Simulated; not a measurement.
Here is a calculation.

input.yaml

```yaml
crystal:
  lattice:
    - [0.0, 3.169, 3.169]
    - [3.169, 0.0, 3.169]
    - [3.169, 3.169, 0.0]
  atoms:
    - { symbol: Ir, position: [0.0, 0.0, 0.0] }
    - { symbol: Sn, position: [0.75, 0.75, 0.75] }
    - { symbol: Sn, position: [0.25, 0.25, 0.25] }
hamiltonian:
  xc: r2scan
  pseudopotentials: { kind: paw }
kpoints:
  mp_grid: { grid: [7, 7, 7] }
scf:
  occupations: { method: fermi_dirac, width: 0.05 }
output:
  forces: true
  stress: true
  eigenvalues: true
  write_density: true
  write_potential: true
  elf: true
  volumetric_format: npy
relax:
  f_tol: 0.01
  max_steps: 40
  cell: { stress_tol: 0.05 }
```

Potentials or basis: built-in PAW.

Launch:

```sh
$ dft run input.yaml --threads 2 --pin off --max-ram 5632MiB --backend cpu --events-out ev --progress --plain --runs-dir out
```

Problem. Predict the relaxed volume.

Solution. 21.46 Å³/atom.

Problem. Estimate the space group after relaxing (to 0.05 Å).

Solution. Fm-3m (No. 225).

Problem. What does it give for the relaxed cell?

Solution. a = 4.498 Å, b = 4.498 Å, c = 4.498 Å, α = 60.00°, β = 60.00°, γ = 60.00°.

Problem. Predict the band gap on the k mesh.

Solution. None (metal or under the smearing width).

Step by step:
| step | energy change (eV) | largest force (eV/Å) | volume (Å³) |
| --- | --- | --- | --- |
| 1 | 0.0000 | 0.0000 | 63.65 |
| 2 | -0.0033 | 0.0000 | 64.41 |
| 3 | -0.0033 | 0.0000 | 64.37 |
| 4 | -0.0034 | 0.0000 | 64.37 |

Caveat: the plane-wave basis is chosen anew once the cell has moved, so the energies of steps on either side of that aren't comparable; the PAW data sets come from PBE, with cores solved anew for the run's functional, which leaves a small shift of forces and pressure. Zero-point motion and thermal expansion aren't in these numbers.

Run time: a run of the r2SCAN cell relaxation behind this (3 atoms in its input) took 19 s of wall time on 2 threads of Arm Neoverse V1, with a peak memory of 0.55 GiB. The host was shared, so the time is rough. The program was a development build.
